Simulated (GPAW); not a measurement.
# TlCl (Pm-3m) in GPAW: single point with PBE

Aim: the single point of TlCl with PBE.

Everything below comes from runs of GPAW 26.7.0. Logs are shortened: lines on timing, memory, paths and dates and some standing lists are left out, and cuts for length are marked. The log counts tension as positive stress, the text compression.

**1. The crystal as given**

The structure is cubic, space group Pm-3m (No. 221). Conventional cell: a = 3.834 Å, b = 3.834 Å, c = 3.834 Å, α = 90.00°, β = 90.00°, γ = 90.00°. Around Tl (site symmetry m-3m) lie 8 Cl at 3.32 Å. Cl (site symmetry m-3m) is surrounded by 8 Tl at 3.32 Å.

**2. Single point, PBE**

Input file run.py:

```python
from ase.dft.bandgap import bandgap
from ase.io import read, write
from ase.units import GPa
from gpaw import GPAW, PW

atoms = read('TlCl.cif')

calc = GPAW(mode=PW(340),
            xc='PBE',
            kpts={'size': (6, 6, 6), 'gamma': True},
            occupations={'name': 'fermi-dirac', 'width': 0.05},
            nbands=19,
            convergence={'density': 1e-05, 'energy': 1e-05},
            maxiter=50,
            txt='gpaw.txt')
atoms.calc = calc
energy = atoms.get_potential_energy()
forces = atoms.get_forces()
stress = atoms.get_stress()
calc.write('gs.gpw')
write('result.traj', atoms)
print(f'Energy: {energy:.6f} eV')
print('Forces (eV/A):')
print(forces.round(4))
print('Stress (GPa):', (stress / GPa).round(3))
print('Fermi level:', round(calc.get_fermi_level(), 4), 'eV')
print(f'Gap: {bandgap(calc)[0]:.4f} eV, direct: {bandgap(calc, direct=True)[0]:.4f} eV')
```

Input file TlCl.cif:

```cif
data_TlCl
_cell_length_a 3.83400000
_cell_length_b 3.83400000
_cell_length_c 3.83400000
_cell_angle_alpha 90.00000000
_cell_angle_beta 90.00000000
_cell_angle_gamma 90.00000000
_space_group_name_H-M_alt 'P1'
_space_group_name_Hall 'P 1'
_space_group_IT_number 1
loop_
_space_group_symop_operation_xyz
'x,y,z'
loop_
_atom_site_label
_atom_site_type_symbol
_atom_site_symmetry_multiplicity
_atom_site_Wyckoff_symbol
_atom_site_fract_x
_atom_site_fract_y
_atom_site_fract_z
_atom_site_occupancy
Tl1 Tl 1 a 0.0000000000 0.0000000000 0.0000000000 1
Cl1 Cl 1 a 0.5000000000 0.5000000000 0.5000000000 1
```

Potentials or basis: GPAW PAW data sets (gpaw-data 1.2.1), pw.

Started as:

```
$ OMP_NUM_THREADS=1 python run.py
```

gpaw.txt:

```text
__  _  _
 | _ |_)|_||  |
 |__||  | ||/\| - 26.7.0

Input parameters:
  mode=PW(ecut=340.0),
  convergence={'density': 1e-05, 'energy': 1e-05},
  kpts=MonkhorstPack(size=(6, 6, 6), gamma=True),
  maxiter=50,
  nbands=19,
  occupations=Occupations(name='fermi-dirac', width=0.05),
  xc=XC(name='PBE')

Diagonalizing LCAO Hamiltonian
Converting LCAO to pw mode
   .--------.
  /|        |
 * |        |
 | |  Cl    |
 | |        |
 | .--------.
 |/        /
 Tl-------*

Atoms  # Å, Bohr magnetons
|   | symbol |        x |        y |        z |    initial magnetic moments |
|---|--------|----------|----------|----------|-----------------------------|
| 0 |     Tl | 0.000000 | 0.000000 | 0.000000 | ( 0.0000,  0.0000,  0.0000) |
| 1 |     Cl | 1.917000 | 1.917000 | 1.917000 | ( 0.0000,  0.0000,  0.0000) |

Unit cell  # Å
| periodic |        x |        y |        z |  lengths |    angles |
|----------|----------|----------|----------|----------|-----------|
|      yes | 3.834000 | 0.000000 | 0.000000 | 3.834000 | 90.000000 |
|      yes | 0.000000 | 3.834000 | 0.000000 | 3.834000 | 90.000000 |
|      yes | 0.000000 | 0.000000 | 3.834000 | 3.834000 | 90.000000 |

Number of symmetries: 48
Symmetry operations  # r_c * U_cc + t_c -> r_c
|    | kind |            matrix            |
|----|------|------------------------------|
|  0 |  E   |  1, 0, 0,  0, 1, 0,  0, 0, 1 |
|  1 |  σ   |  1, 0, 0,  0, 1, 0,  0, 0,-1 |
|  2 |  σ   |  1, 0, 0,  0, 0, 1,  0, 1, 0 |
|  3 |  C4  |  1, 0, 0,  0, 0, 1,  0,-1, 0 |
|  4 |  C4  |  1, 0, 0,  0, 0,-1,  0, 1, 0 |
|  5 |  σ   |  1, 0, 0,  0, 0,-1,  0,-1, 0 |
|  6 |  σ   |  1, 0, 0,  0,-1, 0,  0, 0, 1 |
|  7 |  C2  |  1, 0, 0,  0,-1, 0,  0, 0,-1 |
|  8 |  σ   |  0, 1, 0,  1, 0, 0,  0, 0, 1 |
|  9 |  C2  |  0, 1, 0,  1, 0, 0,  0, 0,-1 |
| 10 |  C3  |  0, 1, 0,  0, 0, 1,  1, 0, 0 |
| 11 |  S6  |  0, 1, 0,  0, 0, 1, -1, 0, 0 |
| 12 |  S6  |  0, 1, 0,  0, 0,-1,  1, 0, 0 |
| 13 |  C3  |  0, 1, 0,  0, 0,-1, -1, 0, 0 |
| 14 |  C4  |  0, 1, 0, -1, 0, 0,  0, 0, 1 |
| 15 |  S4  |  0, 1, 0, -1, 0, 0,  0, 0,-1 |
| 16 |  C3  |  0, 0, 1,  1, 0, 0,  0, 1, 0 |
| 17 |  S6  |  0, 0, 1,  1, 0, 0,  0,-1, 0 |
| 18 |  σ   |  0, 0, 1,  0, 1, 0,  1, 0, 0 |
| 19 |  C4  |  0, 0, 1,  0, 1, 0, -1, 0, 0 |
| 20 |  C2  |  0, 0, 1,  0,-1, 0,  1, 0, 0 |
| 21 |  S4  |  0, 0, 1,  0,-1, 0, -1, 0, 0 |
| 22 |  S6  |  0, 0, 1, -1, 0, 0,  0, 1, 0 |
| 23 |  C3  |  0, 0, 1, -1, 0, 0,  0,-1, 0 |
| 24 |  S6  |  0, 0,-1,  1, 0, 0,  0, 1, 0 |
| 25 |  C3  |  0, 0,-1,  1, 0, 0,  0,-1, 0 |
| 26 |  C4  |  0, 0,-1,  0, 1, 0,  1, 0, 0 |
| 27 |  σ   |  0, 0,-1,  0, 1, 0, -1, 0, 0 |
| 28 |  S4  |  0, 0,-1,  0,-1, 0,  1, 0, 0 |
| 29 |  C2  |  0, 0,-1,  0,-1, 0, -1, 0, 0 |
| 30 |  C3  |  0, 0,-1, -1, 0, 0,  0, 1, 0 |
| 31 |  S6  |  0, 0,-1, -1, 0, 0,  0,-1, 0 |
| 32 |  C4  |  0,-1, 0,  1, 0, 0,  0, 0, 1 |
| 33 |  S4  |  0,-1, 0,  1, 0, 0,  0, 0,-1 |
| 34 |  S6  |  0,-1, 0,  0, 0, 1,  1, 0, 0 |
| 35 |  C3  |  0,-1, 0,  0, 0, 1, -1, 0, 0 |
| 36 |  C3  |  0,-1, 0,  0, 0,-1,  1, 0, 0 |
| 37 |  S6  |  0,-1, 0,  0, 0,-1, -1, 0, 0 |
| 38 |  σ   |  0,-1, 0, -1, 0, 0,  0, 0, 1 |
| 39 |  C2  |  0,-1, 0, -1, 0, 0,  0, 0,-1 |
| 40 |  σ   | -1, 0, 0,  0, 1, 0,  0, 0, 1 |
| 41 |  C2  | -1, 0, 0,  0, 1, 0,  0, 0,-1 |
| 42 |  C2  | -1, 0, 0,  0, 0, 1,  0, 1, 0 |
[... 66 lines left out ...]
    projectors
    | kind |    occ | energy [eV] | rcut [Å] |
    |------|--------|-------------|----------|
    |   6s |  2.000 |      -9.493 |    1.212 |
    |   6p |  1.000 |      -2.379 |    1.270 |
    |   5d | 10.000 |     -15.517 |    1.191 |
    |    s |        |      17.718 |    1.212 |
    |    p |        |      24.832 |    1.270 |
    |    d |        |      11.695 |    1.191 |

    Using partial waves for Tl as LCAO basis

  Cl:
    name:    Chlorine
    Z:       17.0
    valence: 7
    core:    10
    charge:  0.0  # [|e|]
    compensation charges:
      type: gauss
      rc: 0.25  # [Å]
      lmax: 2
    cutoffs:
      filter: 1.40  # [Å]
      core: 1.49  # [Å]
    projectors
    | kind |    occ | energy [eV] | rcut [Å] |
    |------|--------|-------------|----------|
    |   3s |  2.000 |     -20.689 |    0.794 |
    |   3p |  5.000 |      -8.594 |    0.794 |
    |    s |        |       6.523 |    0.794 |
    |    p |        |      18.617 |    0.794 |
    |    d |        |       0.000 |    0.794 |

    Using partial waves for Cl as LCAO basis

Reference energy: -562599.929667  # eV

eigensolver:
  PPCG
  Converge bands: occupied
  niter=2

density mixing:
  MSR1-Mixer
  Pratt-step length: 0.05
  Maximum mixing coefficient: 0.75
  Old densities: 10
  SVD Regularization: 0.005
  Good broyden scale: 1.0
  Trust region scale: 1.0
  Backstep threshold: 4.0
  History deletion threshold: 6.0
  Fourier metric: weight=20.0, sigma=0.015

occupation numbers:
  Fermi-Dirac:
    width: 0.0500  # eV

poisson solver:
  ecut: 2720.0  # eV

xc functional:
  name: PBE with 2 nearest neighbor stencil

convergence criteria:
- Maximum integral of absolute [dens]ity change: 1e-05 electrons / valence electron
- Maximum [total energy] change in last 3 cyles: 1e-05 eV / valence electron
- Maximum integral of absolute [eigenst]ate change: 4e-08 eV^2 / valence electron
maximum number of iterations: 50

SCF iterations
|iter     | |      energy | eigst |  dens |
|---------|-|-------------|-------|-------|
|iter:   1| |   -6.174582 | -0.88 |       |
|iter:   2| |   -6.096222 | -2.53 | -1.31 |
|iter:   3| |   -5.817757 | -1.92 | -1.35 |
|iter:   4| |   -5.815980 | -3.90 | -1.86 |
|iter:   5| |   -5.816291 | -4.43 | -2.27 |
|iter:   6| |   -5.816355 | -5.96 | -3.05 |
|iter:   7| |   -5.816363c| -6.78 | -3.55 |
|iter:   8| |   -5.816363c| -7.54c| -4.69 |
|iter:   9| |   -5.816363c| -8.01c| -5.20c|

Converged in 9 steps
Energy contributions relative to reference atoms: (reference = -562599.929667)

Energy contributions:
  Kinetic:          17.543571
  Coulomb:         -17.867068
  Zero:              0.463562
  External:          0.000000
  Xc:               -5.956428
  Entropy:          -0.000000
  Spinorbit:         0.000000
  ----------------------------
  Free energy:      -5.816363
  Extrapolated:     -5.816363

dipole moment: (-15.885944, -15.885944, -15.885944)  # |e|*Ang

Fermi level: 4.237
Eigenvalues  # (at kpt = [0.000, 0.000, 0.000])
| band index |      eig [eV] | occ [0-2] |
|------------|---------------|-----------|
|          0 |       -10.499 |     2.000 |
|        ... |               |           |
|          2 |        -6.624 |     2.000 |
|          3 |        -6.380 |     2.000 |
|          4 |        -6.380 |     2.000 |
|          5 |        -6.380 |     2.000 |
|          6 |        -1.248 |     2.000 |
|          7 |         1.749 |     2.000 |
[... 9 lines left out ...]
|         17 |        17.228 |     0.000 |
|         18 |        17.228 |     0.000 |

Gap: 2.037 eV
Transition (v -> c):
  (s=0, k=10, n=9, [0.50, 0.00, 0.00]) -> (s=0, k=10, n=10, [0.50, 0.00, 0.00])
No difference between direct/indirect transitions

Forces  # eV/Ang
|        x |        y |        z |
|----------|----------|----------|
| -0.00000 | -0.00000 | -0.00000 |  # Tl   0
| -0.00000 | -0.00000 | -0.00000 |  # Cl   1

Stress tensor  # eV/Ang^3
|        x |        y |        z |
|----------|----------|----------|
| 0.016764 | 0.000000 | 0.000000 |
| 0.000000 | 0.016764 | 0.000000 |
| 0.000000 | 0.000000 | 0.016764 |

# Writing to gs.gpw (mode='')
```

stdout:

```text
Energy: -5.816363 eV
Forces (eV/A):
[[-0. -0. -0.]
 [-0. -0. -0.]]
Stress (GPa): [2.686 2.686 2.686 0.    0.    0.   ]
Fermi level: 4.2369 eV
Gap: 2.0366 eV, direct: 2.0366 eV
```

It took 7.8 s on 1 thread of Arm Neoverse V1, shared host; peak memory 0.13 GiB.

The run converged, but some of its settings lie outside the range that counts as converged, so its numbers aren't taken as properties of the crystal.

What came out:

```yaml
Free_energy: -5.8164 eV
Pressure: -2.7 GPa
Band_gap_on_the_k_mesh: 2.04 eV, direct
```

Caveat: the cutoff is short for stress and forces, so pressures can be off by a GPa or more; spin-orbit coupling is left out, which as a rule narrows the gap of such compounds by several tenths of an eV.
